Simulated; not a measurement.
Runs of the program on CdInGaS4. It takes space group P3m1 (No. 156, trigonal). Conventional cell: a = 3.915 Å, b = 3.915 Å, c = 12.725 Å, α = 90.00°, β = 90.00°, γ = 120.00°. In (site symmetry 3m) is surrounded by 4 S at 2.46 to 2.72 Å. Cd (site symmetry 3m) is surrounded by 4 S at 2.45 to 2.48 Å. Ga (site symmetry 3m) has 4 S at 2.34 to 2.37 Å as nearest neighbours. Around S (site symmetry 3m) lie 3 Cd at 2.45 Å and 1 In at 2.46 Å. Around S (site symmetry 3m) lie 3 In at 2.72 Å. Around S (site symmetry 3m) lie 1 Ga at 2.34 Å. S (site symmetry 3m) is surrounded by 3 Ga at 2.37 Å and 1 Cd at 2.48 Å.

```tsv
task	level	potentials or basis	spin	cutoff (eV)	smearing	gap on the mesh (eV)	pressure (GPa)	largest force (eV/Å)
ladder of functionals	revPBE+D3(BJ)	NC with PseudoDojo standard (PBE files)	off	1088	gaussian 0.05 eV	none	-0.6	3.21
single point	RPBE	built-in PAW earlier set	off	1300	methfessel-paxton 0.025 eV	none	4.1	(a)
density of states	PBEsol	built-in PAW	collinear, ferromagnetic start	420	gaussian 0.02 eV	none	(b)	3.05
density of states	RPBE+D4	built-in PAW	SOC, no magnetisation	420	fermi-dirac 0.01 eV	none	-0.6	3.17
```

Alike in all rows: cell as given; k mesh 8 × 8 × 2.

Q: Fill in the values left out.

A: (a) 3.25; (b) -0.9.

Caveats: the PAW data sets come from PBE, with cores solved anew for the run's functional, which leaves a small shift of forces and pressure (some runs); forces of over 1 eV/Å show positions far from the minimum, so gaps and moduli don't describe the material at rest (some runs); pairwise dispersion overbinds metals, which lowers pressure and volume (some runs); the potentials were made for another functional, which shifts forces and pressure (some runs).

A k mesh can miss the band edges, and rows without SOC leave out spin-orbit coupling on Cd, Ga, In.

A gap of «none» marks a metal or a gap under the smearing width.

The runs don't all hold the same shells in valence.

Runs at the PBE level aren't shown here.

Cost: 4 timed runs behind this (inputs of 7 atoms) took 26 s to 1.8 min of wall time each, on 4 threads of AMD EPYC 7R43 (Zen 3). For example: RPBE single point, 75 s. Launch command: `dft run input.yaml --threads 4 --pin off --max-ram 10240MiB --backend cpu --events-out ev --progress --plain --runs-dir out`. The hosts were shared, so the times are rough. The program was a development build.
